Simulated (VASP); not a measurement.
# Mg3Sb2 (P-3m1) in VASP: notebook

The runs below take Mg3Sb2 through relaxation of cell and atoms, with PBE+rVV10, PBE+TS, PBE+MBD, PBEsol+D3.

Everything below comes from runs of VASP 6.6.1. Logs are shortened: lines on timing, memory, paths and dates and some standing lists are left out, and cuts for length are marked.

**1. Starting point**

It takes space group P-3m1 (No. 164, trigonal). The conventional cell has a = 4.582 Å, b = 4.582 Å, c = 7.244 Å, α = 90.00°, β = 90.00°, γ = 120.00°. Around Sb (site symmetry 3m) lie 7 Mg at 2.82 to 3.15 Å. Mg (site symmetry -3m) has 6 Sb at 3.15 Å as nearest neighbours. Around Mg (site symmetry 3m) lie 4 Sb at 2.82 to 2.86 Å.

**2. Relaxation of cell and atoms, PBE+rVV10**

The input, INCAR:

```
PREC     = Accurate       # precision mode
ENCUT    = 600            # plane-wave cutoff, eV
EDIFF    = 1E-6           # SCF threshold, eV
ISMEAR   = -1             # smearing method
SIGMA    = 0.05           # smearing width, eV
LREAL    = F              # projectors in reciprocal space
LASPH    = T              # aspherical terms in the spheres
NELM     = 60             # most SCF steps
ALGO     = Fast           # electronic algorithm
ISIF     = 3              # what is computed and relaxed
LWAVE    = F              # write WAVECAR
LCHARG   = F              # write CHGCAR
GGA      = PE             # functional
LUSE_VDW = T            
IVDW_NL  = 2            
BPARAM   = 10.0         
CPARAM   = 0.0093       
IBRION   = 2              # ionic algorithm
NSW      = 60             # ionic steps
EDIFFG   = -0.01          # ionic threshold
```

The input, KPOINTS:

```
regular mesh
0
Gamma
  7 7 4
```

The input, POSCAR:

```
Mg3Sb2
1.0
    4.5820000000      0.0000000000      0.0000000000
   -2.2910000000      3.9681284001      0.0000000000
    0.0000000000      0.0000000000      7.2440000000
Sb Mg
2 3
Direct
    0.6666666667      0.3333333333      0.7650000000
    0.3333333333      0.6666666667      0.2350000000
    0.0000000000      0.0000000000      0.0000000000
    0.6666666667      0.3333333333      0.3700000000
    0.3333333333      0.6666666667      0.6300000000
```

Potentials or basis: VASP PAW PBE potentials, release 64 (Sb, Mg).

On the command line:

```
cat potpaw_PBE.64/Sb/POTCAR potpaw_PBE.64/Mg/POTCAR > POTCAR
mpirun -np 1 vasp_std > vasp.out
```

OUTCAR:

```text
PREC = Accurate
   ENCUT = 600
   EDIFF = 1E-6
   ISMEAR = -1
   LREAL = F
   LASPH = T
   NELM = 60
   ISIF = 3
   GGA = PE
   IVDW_NL = 2
   BPARAM = 10.0
   IBRION = 2
   NSW = 60
   EDIFFG = -0.01

 ion  position               nearest neighbor table
   1  0.667  0.333  0.765-   5 2.82   5 2.82   5 2.82   4 2.86   3 3.15   3 3.15   3 3.15
   2  0.333  0.667  0.235-   4 2.82   4 2.82   4 2.82   5 2.86   3 3.15   3 3.15   3 3.15
   3  0.000  0.000  0.000-   1 3.15   2 3.15   2 3.15   1 3.15   1 3.15   2 3.15
   4  0.667  0.333  0.370-   2 2.82   2 2.82   2 2.82   1 2.86   5 3.25   5 3.25   5 3.25
   5  0.333  0.667  0.630-   1 2.82   1 2.82   1 2.82   2 2.86   4 3.25   4 3.25   4 3.25

  LATTYP: Found a hexagonal cell.
 ALAT       =     4.5820000000
 C/A-ratio  =     1.5809690092

  Lattice vectors:

 A1 = (   4.5820000000,   0.0000000000,   0.0000000000)
 A2 = (  -2.2910000000,   3.9681284001,   0.0000000000)
 A3 = (   0.0000000000,   0.0000000000,   7.2440000000)

Analysis of symmetry for initial positions (statically):
=====================================================================
 Subroutine PRICEL returns:
 Original cell was already a primitive cell.

 Routine SETGRP: Setting up the symmetry group for a
 hexagonal supercell.

 Subroutine GETGRP returns: Found 12 space group operations
 (whereof 12 operations were pure point group operations)
 out of a pool of 24 trial point group operations.

The static configuration has the point symmetry D_3d.

Analysis of symmetry for dynamics (positions and initial velocities):
=====================================================================
 Subroutine PRICEL returns:
 Original cell was already a primitive cell.

 Routine SETGRP: Setting up the symmetry group for a
 hexagonal supercell.

 Subroutine GETGRP returns: Found 12 space group operations
 (whereof 12 operations were pure point group operations)
 out of a pool of 24 trial point group operations.

The dynamic configuration has the point symmetry D_3d.

 Subroutine INISYM returns: Found 12 space group operations
 (whereof 12 operations are pure point group operations),
 and found     1 'primitive' translations

----------------------------------------------------------------------------------------

                                     Primitive cell

  volume of cell :     131.7101

  direct lattice vectors                    reciprocal lattice vectors
     4.582000000  0.000000000  0.000000000     0.218245308  0.126003987  0.000000000
    -2.291000000  3.968128400  0.000000000     0.000000000  0.252007974  0.000000000
     0.000000000  0.000000000  7.244000000     0.000000000  0.000000000  0.138045279

  length of vectors
     4.582000000  4.582000000  7.244000000     0.252007974  0.252007974  0.138045279

  position of ions in fractional coordinates (direct lattice)
     0.666666667  0.333333333  0.765000000
     0.333333333  0.666666667  0.235000000
     0.000000000  0.000000000  0.000000000
     0.666666667  0.333333333  0.370000000
     0.333333333  0.666666667  0.630000000

  ion indices of the primitive-cell ions
   primitive index   ion index
                 1           1
                 2           2
                 3           3
                 4           4
                 5           5

----------------------------------------------------------------------------------------

 KPOINTS: regular mesh

Automatic generation of k-mesh.
 Grid dimensions read from file:
 generate k-points for:    7    7    4

 Generating k-lattice:

  Cartesian coordinates                     Fractional coordinates (reciprocal lattice)
     0.031177901  0.018000570  0.000000000     0.142857143  0.000000000  0.000000000
     0.000000000  0.036001139  0.000000000     0.000000000  0.142857143  0.000000000
     0.000000000  0.000000000  0.034511320     0.000000000  0.000000000  0.250000000

  Length of vectors
     0.036001139  0.036001139  0.034511320

  Shift w.r.t. Gamma in fractional coordinates (k-lattice)
     0.000000000  0.000000000  0.000000000

 Subroutine IBZKPT returns following result:
 ===========================================

 Found     28 irreducible k-points:

 Following reciprocal coordinates:
            Coordinates               Weight
  0.000000  0.000000  0.000000      1.000000
  0.142857 -0.000000  0.000000      6.000000
  0.285714 -0.000000  0.000000      6.000000
  0.428571 -0.000000  0.000000      6.000000
  0.142857  0.142857  0.000000      6.000000
  0.285714  0.142857  0.000000     12.000000
[... 16 lines left out ...]
  0.285714 -0.000000  0.500000      6.000000
  0.428571 -0.000000  0.500000      6.000000
 [... further k-points ...]
   k-points           NKPTS =     28   k-points in BZ     NKDIM =     28   number of bands    NBANDS=     12
   number of dos      NEDOS =    301   number of ions     NIONS =      5
   total plane-waves  NPLWV =  96000
   dimension x,y,z NGX =    40 NGY =   40 NGZ =   60
   dimension x,y,z NGXF=    80 NGYF=   80 NGZF=  120
   ions per type =               2   3
   NGX,Y,Z   is equivalent  to a cutoff of  14.51, 14.51, 13.77 a.u.
   NGXF,Y,Z  is equivalent  to a cutoff of  29.03, 29.03, 27.54 a.u.
 SYSTEM =  unknown system
   PREC   = accura    normal or accurate (medium, high low for compatibility)
   ISTART =      0    job   : 0-new  1-cont  2-samecut
   ICHARG =      2    charge: 1-file 2-atom 10-const
   ISPIN  =      1    spin polarized calculation?
   LNONCOLLINEAR =      F non collinear calculations
   LSORBIT =      F    spin-orbit coupling
   LASPH  =      T    aspherical Exc in radial PAW
   ENCUT  =  600.0 eV  44.10 Ry    6.64 a.u.   9.15  9.15 14.47*2*pi/ulx,y,z
   NELM   =     60;   NELMIN=  2; NELMDL= -5     # of ELM steps
   EDIFF  = 0.1E-05   stopping-criterion for ELM
   LREAL  =      F    real-space projection
   EDIFFG = -.1E-01   stopping-criterion for IOM
   NSW    =     60    number of steps for IOM
   IBRION =      2    ionic relax: 0-MD 1-quasi-New 2-CG
   NFREE  =      1    steps in history (QN), initial steepest desc. (CG)
   ISIF   =      3    stress and relaxation
   ISYM   =      2    0-nonsym 1-usesym 2-fastsym
   POTIM  = 0.5000    time-step for ionic-motion
   TEBEG  =    0.0;   TEEND  =   0.0 temperature during run
   PSTRESS=    0.0 pullay stress
   NELECT =      16.0000    total number of electrons
   NUPDOWN=      -1.0000    fix difference up-down
   EMIN   =  10.00;   EMAX   =-10.00  energy-range for DOS
   EFERMI =   0.00;   METHOD = LEGACY
   ISMEAR =    -1;   SIGMA  =   0.05  broadening in eV -4-tet -1-fermi 0-gaus
   EFERMI_NEDOS =   21; number of points for ismear=-14 and -15
   IALGO  =     68    algorithm
   IMIX   =      4    mixing-type and parameters
     AMIX     =   0.40;   BMIX     =  1.00
     AMIX_MAG =   1.60;   BMIX_MAG =  1.00
  volume/ion in A,a.u.               =      26.34       177.76
  Fermi-wavevector in a.u.,A,eV,Ry     =   0.810790  1.532171  8.944205  0.657381
  Thomas-Fermi vector in A             =   1.920030
   LORBIT       =      0    0 simple, 1 ext, 2 COOP (PROOUT), +10 PAW based schemes
   GGA     = PE    functional components
   LHFCALC =     F    Hartree Fock is set to
   AEXX    =    0.0000 exact exchange contribution
   IVDW_NL    =     2    kernel type
   BPARAM     =10.0000
   IVDW    =     0    specifies the selected vdW correction
   LEPSILON=     F    determine dielectric tensor
   LRPA    =     F    only Hartree local field effects (RPA)
 conjugate gradient relaxation of ions
 non-spin polarized calculation
 RMM-DIIS sequential band-by-band and
  energy-cutoff  :      600.00
  volume of cell :      131.71
 maximum number of plane-waves:      4408
 NGX is ok and might be reduce to    40
   NGX = 19   NGY = 19   NGZ = 29

--------------------------------------- Ionic step        1  -------------------------------------------

 number of electron      16.0000000 magnetization

 Free energy of the ion-electron system (eV)
  ---------------------------------------------------
  ext. energy  EPLUGINS =         0.00000000
  ---------------------------------------------------
  free energy    TOTEN  =       -13.68258362 eV

  energy without entropy =      -13.68202364  energy(sigma->0) =      -13.68230363

------------------------ aborting loop because EDIFF is reached ----------------------------------------

  FORCE on cell =-STRESS in cart. coord.  units (eV):
  Direction    XX          YY          ZZ          XY          YZ          ZX
  --------------------------------------------------------------------------------------
  -------------------------------------------------------------------------------------
  Total        0.2018273      0.2018273      0.7911112      0.0000000      0.0000000     -0.0000000
  in kB        2.4551115      2.4551115      9.6234071      0.0000000      0.0000000     -0.0000000
  external PRESSURE =       4.8445434 kB  Pullay stress =       0.0000000 kB
[... 219 lines left out ...]
  energy  without entropy=      -13.7224640576  energy(sigma->0) =      -13.72307488

--------------------------------------- Ionic step        7  -------------------------------------------

 number of electron      16.0000000 magnetization

 Free energy of the ion-electron system (eV)
  ---------------------------------------------------
  ext. energy  EPLUGINS =         0.00000000
  ---------------------------------------------------
  free energy    TOTEN  =       -13.72383492 eV

  energy without entropy =      -13.72249062  energy(sigma->0) =      -13.72316277

 E-fermi :   4.4780     XC(G=0):  -8.8121

 val. band max:        4.4503651116   @ k =   0.0000   0.0000   0.0000
 cond. band min:       4.6099750687   @ k =   0.0000   0.4286   0.2500
 fundamental gap:      0.1596099570
 Fermi energy:         4.4780493568

 k-point     1 :       0.0000    0.0000    0.0000
  band No.  band energies     occupation
      1      -5.8667      2.00000
      2      -4.6042      2.00000
      3      -0.4996      2.00000
      4       3.3232      2.00000
      5       3.3232      2.00000
      6       4.0305      1.99974
      7       4.0305      1.99974
      8       4.4504      1.26998
      9       5.4642      0.00000
     10       5.5845      0.00000
     11       7.4348      0.00000
     12       7.4348      0.00000
[... 331 lines left out ...]
 k-point    24 :       0.4286   -0.0000    0.5000
  band No.  band energies     occupation
      1      -4.6425      2.00000
      2      -4.5540      2.00000
      3      -0.3809      2.00000
      4      -0.0395      2.00000
      5       2.5843      2.00000
      6       2.6793      2.00000
      7       2.8413      2.00000
      8       2.8805      2.00000
      9       4.8660      0.00085
     10       5.7793      0.00000
     11       6.2492      0.00000
     12       6.7281      0.00000

 [... further k-points ...]

------------------------ aborting loop because EDIFF is reached ----------------------------------------

  FORCE on cell =-STRESS in cart. coord.  units (eV):
  Direction    XX          YY          ZZ          XY          YZ          ZX
  --------------------------------------------------------------------------------------
  -------------------------------------------------------------------------------------
  Total       -0.0263056     -0.0263056     -0.0049307     -0.0000000      0.0000000     -0.0000000
  in kB       -0.3201650     -0.3201650     -0.0600110     -0.0000000      0.0000000     -0.0000000
  external PRESSURE =      -0.2334470 kB  Pullay stress =       0.0000000 kB
[... 20 lines left out ...]
  FREE ENERGIE OF THE ION-ELECTRON SYSTEM (eV)
  ---------------------------------------------------
  free  energy   TOTEN  =       -13.7238349205 eV

  energy  without entropy=      -13.7224906217  energy(sigma->0) =      -13.72316277

 reached required accuracy - stopping structural energy minimisation
```

Wall time 8.1 min (1 thread of AMD EPYC 9R45 (Zen 5), shared host); peak memory 0.62 GiB.

Results:

```yaml
Free_energy: -13.7238 eV
Relaxed_volume: 26.33 Å³/atom
Relaxed_cell: a = 4.584 Å, b = 4.584 Å, c = 7.233 Å, α = 90.00°, β = 90.00°, γ = 120.00°
Space_group_after_relaxing_to_0.05_Å: P-3m1 (No. 164)
Energy_gained_by_relaxing: 8.3 meV/atom
Ionic_steps: 7
Pressure_after_relaxing: 0.0 GPa
Largest_force_after_relaxing: 0.005 eV/Å
Band_gap_on_the_k_mesh: 0.16 eV, indirect (least direct gap 1.01 eV)
```

Forces on the atoms (eV/Å):
```
Sb   0.000  0.000 -0.005
Sb   0.000  0.000  0.005
Mg   0.000  0.000  0.000
Mg   0.000  0.000  0.005
Mg   0.000  0.000 -0.005
```

Step by step:
| step | energy change (eV) | largest force (eV/Å) | pressure (GPa) | volume (Å³) |
| --- | --- | --- | --- | --- |
| 1 | 0.0000 | 0.5180 | 0.48 | 131.71 |
| 2 | -0.0239 | 0.2925 | -0.22 | 133.23 |
| 3 | -0.0285 | 0.1549 | -0.67 | 134.28 |
| 4 | -0.0380 | 0.0815 | -0.17 | 132.42 |
| 5 | -0.0396 | 0.0379 | 0.13 | 131.37 |
| 6 | -0.0411 | 0.0148 | 0.03 | 131.55 |
| 7 | -0.0413 | 0.0049 | -0.02 | 131.64 |

Final structure:
```
Sb Mg
1.0
     4.58410    0.00000    0.00000
    -2.29205    3.96994    0.00000
     0.00000    0.00000    7.23348
Sb Mg
2 3
Direct
  0.66667 0.33333 0.77595
  0.33333 0.66667 0.22405
  0.00000 0.00000 0.00000
  0.66667 0.33333 0.36787
  0.33333 0.66667 0.63213
```

Levels at points of the mesh, in eV from the valence-band top:
```csv
k point,band 4,band 5,band 6,band 7,band 8,band 9,band 10,band 11,band 12
"(0.00, 0.00, 0.00)",-1.13,-1.13,-0.42,-0.42,0.00,1.01,1.13,2.98,2.98
"(0.00, 0.00, 0.50)",-3.04,-0.80,-0.80,-0.77,-0.77,1.68,1.77,2.63,2.63
```

Caveat: spin-orbit coupling is left out, which moves the levels of the heavy elements; an odd mesh through Γ misses points on the zone boundary, where band edges often lie. PBE gaps usually lie below the measured ones, often by a third to a half.

**3. Relaxation of cell and atoms, PBE+TS**

The input, INCAR:

```
PREC = Accurate ; ENCUT = 600
EDIFF = 1E-6 ; ISMEAR = -1
SIGMA = 0.05 ; LREAL = F
LASPH = T ; NELM = 80
ALGO = Normal ; ISIF = 3
LWAVE = F ; LCHARG = F
GGA = PE ; IVDW = 2
IBRION = 2 ; NSW = 60
EDIFFG = -0.005
```

KPOINTS is that of step 2.

POSCAR is that of step 2.

Potentials or basis: VASP PAW PBE potentials, release 64 (Sb, Mg).

On the command line:

```
cat potpaw_PBE.64/Sb/POTCAR potpaw_PBE.64/Mg/POTCAR > POTCAR
mpirun -np 1 vasp_std > vasp.out
```

Wall time 5 min (1 thread of AMD EPYC 9R45 (Zen 5), shared host); peak memory 0.32 GiB.

Results (log left out):

```yaml
Free_energy: -16.4342 eV
Relaxed_volume: 25.27 Å³/atom
Relaxed_cell: a = 4.498 Å, b = 4.498 Å, c = 7.213 Å, α = 90.00°, β = 90.00°, γ = 120.00°
Space_group_after_relaxing_to_0.05_Å: P-3m1 (No. 164)
Energy_gained_by_relaxing: 11.6 meV/atom
Ionic_steps: 16
Pressure_after_relaxing: 0.0 GPa
Largest_force_after_relaxing: 0.004 eV/Å
Band_gap_on_the_k_mesh: 0.37 eV, indirect (least direct gap 1.37 eV)
Hirshfeld_charges: Sb -0.26; Mg +0.22, +0.15 e
Dispersion_energy_per_atom: -0.370 eV
```

Forces in eV/Å, atoms in the order of the input:
```
Sb   0.000  0.000 -0.001
Sb   0.000  0.000  0.001
Mg   0.000  0.000  0.000
Mg   0.000  0.000  0.004
Mg   0.000  0.000 -0.004
```

Step by step:
| step | energy change (eV) | largest force (eV/Å) | pressure (GPa) | volume (Å³) |
| --- | --- | --- | --- | --- |
| 1 | 0.0000 | 0.3826 | -1.56 | 131.71 |
| 2 | -0.0389 | 0.3263 | 0.14 | 126.88 |
| 3 | -0.0390 | 0.3173 | 0.46 | 126.10 |
| 4 | -0.0503 | 0.1577 | 0.22 | 126.36 |
| 5 | -0.0531 | 0.0971 | 0.12 | 126.47 |
| 6 | -0.0548 | 0.1090 | -0.08 | 126.69 |
| 7 | -0.0548 | 0.1054 | -0.01 | 126.61 |
| 8 | -0.0570 | 0.0606 | -0.06 | 126.62 |
| 9 | -0.0572 | 0.0478 | -0.07 | 126.62 |
| 10 | -0.0572 | 0.0218 | -0.10 | 126.62 |
| 11 | -0.0573 | 0.0403 | -0.08 | 126.62 |
| 12 | -0.0575 | 0.0260 | 0.05 | 126.29 |
| 13 | -0.0575 | 0.0198 | 0.11 | 126.16 |
| 14 | -0.0579 | 0.0081 | 0.04 | 126.32 |
| 15 | -0.0579 | 0.0068 | 0.04 | 126.34 |
| 16 | -0.0579 | 0.0044 | 0.02 | 126.37 |

Final structure:
```
Sb Mg
1.0
     4.49793    0.00000    0.00000
    -2.24896    3.89532    0.00000
     0.00000    0.00000    7.21273
Sb Mg
2 3
Direct
  0.66667 0.33333 0.77428
  0.33333 0.66667 0.22572
  0.00000 0.00000 0.00000
  0.66667 0.33333 0.37337
  0.33333 0.66667 0.62663
```

Levels at points of the mesh, in eV from the valence-band top:
| k point | band 4 | band 5 | band 6 | band 7 | band 8 | band 9 | band 10 | band 11 | band 12 |
| --- | --- | --- | --- | --- | --- | --- | --- | --- | --- |
| (0.00, 0.00, 0.00) | -0.98 | -0.98 | -0.26 | -0.26 | 0.00 | 1.39 | 1.50 | 3.25 | 3.25 |
| (0.00, 0.00, 0.50) | -3.08 | -0.66 | -0.66 | -0.60 | -0.60 | 2.02 | 2.15 | 2.89 | 2.89 |

Caveat: spin-orbit coupling is left out, which moves the levels of the heavy elements; an odd mesh through Γ misses points on the zone boundary, where band edges often lie. PBE gaps usually lie below the measured ones, often by a third to a half.

**4. Relaxation of cell and atoms, PBE+MBD**

The input, INCAR:

```
  PREC = Accurate
  ENCUT = 600
  EDIFF = 1E-7
  ISMEAR = -1
  SIGMA = 0.05
  LREAL = F
  LASPH = T
  NELM = 80
  ALGO = Normal
  ISIF = 3
  LWAVE = F
  LCHARG = F
  GGA = PE
  IVDW = 202
  IBRION = 2
  NSW = 60
  EDIFFG = -0.01
```

The input, KPOINTS:

```
Automatic mesh
0
Gamma
  7 7 4
```

POSCAR is that of step 3.

On the command line:

```
cat potpaw_PBE.64/Sb/POTCAR potpaw_PBE.64/Mg/POTCAR > POTCAR
mpirun -np 1 vasp_std > vasp.out
```

Run time: 5 min. Hardware: 1 thread of AMD EPYC 9R45 (Zen 5), shared host; peak memory 0.32 GiB.

Results (log left out):

| Quantity | Value |
| --- | --- |
| Free energy | -16.6059 eV |
| Relaxed volume | 25.19 Å³/atom |
| Relaxed cell | a = 4.524 Å, b = 4.524 Å, c = 7.107 Å, α = 90.00°, β = 90.00°, γ = 120.00° |
| Space group after relaxing (to 0.05 Å) | P-3m1 (No. 164) |
| Energy gained by relaxing | 17.4 meV/atom |
| Ionic steps | 10 |
| Pressure after relaxing | 0.0 GPa |
| Largest force after relaxing | 0.005 eV/Å |
| Band gap on the k mesh | 0.14 eV, indirect (least direct gap 1.15 eV) |
| Hirshfeld charges | Sb -0.26; Mg +0.21, +0.15 e |
| Dispersion energy per atom | -0.404 eV |

Forces in eV/Å, atoms in the order of the input:
```
Sb   0.000  0.000 -0.005
Sb   0.000  0.000  0.005
Mg   0.000  0.000  0.000
Mg   0.000  0.000  0.002
Mg   0.000  0.000 -0.002
```

Step by step:
```
step  energy change (eV)  largest force (eV/Å)  pressure (GPa)  volume (Å³)
   1              0.0000                0.5670           -1.29       131.71
   2             -0.0481                0.4568           -0.10       127.70
   3             -0.0494                0.3202            1.60       123.09
   4             -0.0568                0.3855            0.77       125.21
   5             -0.0800                0.1442            0.19       126.04
   6             -0.0834                0.0656            0.01       126.33
   7             -0.0842                0.0869           -0.34       126.89
   8             -0.0848                0.0391           -0.15       126.58
   9             -0.0866                0.0116           -0.01       126.11
  10             -0.0870                0.0054            0.04       125.96
```

Final structure:
```
CELL_PARAMETERS angstrom
4.52378 0.00000 0.00000
-2.26189 3.91771 0.00000
0.00000 0.00000 7.10702
ATOMIC_POSITIONS crystal
Sb 0.66667 0.33333 0.77931
Sb 0.33333 0.66667 0.22069
Mg 0.00000 0.00000 0.00000
Mg 0.66667 0.33333 0.36681
Mg 0.33333 0.66667 0.63319
```

Levels at points of the mesh, in eV from the valence-band top:
```tsv
k point	band 6	band 7	band 8	band 9	band 10	band 11
(0.00, 0.00, 0.00)	-0.50	-0.50	0.00	1.15	1.22	2.95
(0.00, 0.00, 0.50)	-0.90	-0.87	-0.87	1.68	1.88	2.57
```

Caveat: spin-orbit coupling is left out, which moves the levels of the heavy elements; an odd mesh through Γ misses points on the zone boundary, where band edges often lie.

(Continued in part 2 of 2.)
